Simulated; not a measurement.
## CrPb2O5: 17O NMR of the central transition

Cell: a structure deposited in the COD, taken as it stands.

```cif
data_CrPb2O5
_symmetry_space_group_name_H-M 'C2/m'
_symmetry_Int_Tables_number 12
_cell_length_a 14.0010
_cell_length_b 5.6750
_cell_length_c 7.1370
_cell_angle_alpha 90.000
_cell_angle_beta 115.220
_cell_angle_gamma 90.000
loop_
_atom_site_label
_atom_site_type_symbol
_atom_site_symmetry_multiplicity
_atom_site_Wyckoff_symbol
_atom_site_fract_x
_atom_site_fract_y
_atom_site_fract_z
Cr Cr 4 i 0.1693 0.0000 0.1593
Pb3 Pb 4 i 0.4794 0.0000 0.2328
Pb5 Pb 4 i 0.8569 0.0000 0.3870
O7 O 4 i 0.0930 0.0000 0.8984
O9 O 4 i 0.2989 0.0000 0.2005
O11 O 8 j 0.6448 0.7345 0.2662
O15 O 4 h 0.5000 0.2413 0.5000
```

One atom of each set is listed; the run and its k-mesh use a cell of 16 atoms with edges of 7.55, 7.55, 7.14 Å.

The numbers come from a DFT calculation (PBE, plane waves and PAW, scalar-relativistic, 420 eV cutoff, Γ-centred 4×4×3 k-points, Fermi–Dirac smearing 0.02 eV).

17O has I = 5/2 and Q = -25.58 mb (Pyykkö 2018); at 18.8 T its Larmor frequency is ν₀ = 108.6 MHz. Only the quadrupole interaction is simulated: positions count from each site's isotropic chemical shift, and J coupling is left out, as are shift anisotropy and dipolar coupling, which fast spinning averages.

Simulated pattern of one O site (fast magic-angle spinning, Gaussian broadening 0.04 kHz):

offset (kHz), height and a bar:
```
   -1.224          0 
   -1.195          0 
   -1.166          3 #
   -1.137          4 #
   -1.108          5 #
   -1.079          5 #
   -1.050          5 #
   -1.021          5 #
   -0.992          5 ##
   -0.963          5 ##
   -0.934          5 ##
   -0.906          5 ##
   -0.877          6 ##
   -0.848          6 ##
   -0.819          6 ##
   -0.790          6 ##
   -0.761         19 ######
   -0.732         67 ####################
   -0.703         70 #####################
   -0.674         50 ###############
   -0.645         42 #############
   -0.616         38 ###########
   -0.587         36 ###########
   -0.558         35 ##########
   -0.529         34 ##########
   -0.501         33 ##########
   -0.472         33 ##########
   -0.443         34 ##########
   -0.414         34 ##########
   -0.385         35 ###########
   -0.356         37 ###########
   -0.327         39 ############
   -0.298         42 #############
   -0.269         47 ##############
   -0.240         55 ################
   -0.211         74 ######################
   -0.182        100 ##############################
   -0.153         48 ##############
   -0.124          4 #
   -0.095          0
```

Q: Which |C_Q| and η does the pattern imply?

A: The pattern spans 1.01 kHz before broadening and its centre of gravity is at -0.469 kHz, which fixes P_Q; the places of the horns and steps fix η. That gives P_Q = 2.91 MHz, |C_Q| = 2.91 MHz and η = 0.02, the values that the calculation gives site O9 (1 Cr at 1.71 Å; also 3 Pb at 2.44–3.09 Å). The other sites have |C_Q| = 2.34, 1.42, 0.571 MHz. The sign of C_Q can't be read from the pattern.

At O9 V_zz points along its bond to Cr (within 8°).

The largest force is 1.9 eV/Å, so the atoms aren't at the calculated equilibrium and relaxing them would move these values. Without spin–orbit coupling the gradients at and beside Pb can be off by some per cent, at some sites by more.

Cost: the run behind this (16 atoms in its input) took 44 s of wall time on one thread of Arm Neoverse V1, with a peak memory of 0.74 GiB. Command: `dft run input.yaml --threads 1 --pin off --max-ram 3072MiB --backend cpu --events-out ev --progress --plain --runs-dir out`. The host was shared, and the program was a development build.
